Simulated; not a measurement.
**SnS2 (Berndtite-2T) under changes of volume**

One of the cells (22.432 Å³/atom); the others are scaled copies at fixed shape and fractional positions:

```xyz
3
Lattice="3.6390 0.0000 0.0000 -1.8195 3.1515 0.0000 0.0000 0.0000 5.8680" Properties=species:S:1:pos:R:3 pbc="T T T"
Sn    0.0000    0.0000    0.0000
S     1.8195    1.0505    4.4010
S     0.0000    2.1010    1.4670
```

* Program: an electronic-structure code
* Functional: PBE
* Potentials or basis: built-in PAW
* Cutoff: 420 eV (not typed: the program's choice for these potentials)
* k mesh: 8 × 8 × 5
* Occupations: fermi-dirac, width 0.05 eV
* Spin: no spin polarisation

```tsv
volume (Å³/atom)	energy over the lowest point (meV/atom)	pressure (GPa)	gap on the mesh (eV)	largest force (eV/Å)
21.086	77.23	10.8	1.60	0.930
21.535	50.43	8.4	1.55	0.684
21.983	30.02	6.2	1.51	0.457
22.432	?	?	?	?
22.880	5.78	2.6	1.42	0.057
23.329	0.83	1.0	1.37	0.120
23.778	0.00	-0.4	1.33	0.282
```

What does the run at 22.432 Å³/atom give?

Energy over the lowest point 15.33 meV/atom; pressure 4.3 GPa; gap on the mesh 1.46 eV; largest force 0.248 eV/Å.

Worked out: A Birch-Murnaghan fit of order 3 (a polynomial in V^(-2/3)) to the other rows has its minimum at 23.65 Å³/atom with B0 = V·E''(V) = 72 GPa and B' = 4.7 at fixed shape and positions, which overstates the stiffness. It gives 15.33 meV/atom at 22.432 Å³/atom, against the run's 15.33, and -dE/dV = 4.3 GPa, against 4.3. A straight line through the other rows of the gap, of slope -2.25 eV per unit of ln V, gives 1.46 eV, against the run's 1.46.

Energies are extrapolated to zero smearing.

Caveats: odd divisions of the mesh miss points on the zone boundary, where band edges often lie, so the gap on the mesh can be too wide; spin-orbit coupling is left out, which moves the levels of the heavy elements; this functional lacks dispersion, which binds the layers, so the pressure and a relaxed spacing across them are unreliable.

A mesh can miss the band edges.

Run times: 7 timed runs behind this (PBE single point; inputs of 3 atoms) took 1.8 to 2.7 s of wall time each (median 2.3 s), on one thread of Intel Xeon at 2.3 GHz. Launch command: `dft run input.yaml --threads 1 --pin off --max-ram 3584MiB --backend cpu --events-out ev --progress --plain --runs-dir out`. The hosts were shared, so the times are rough. The program was a development build.
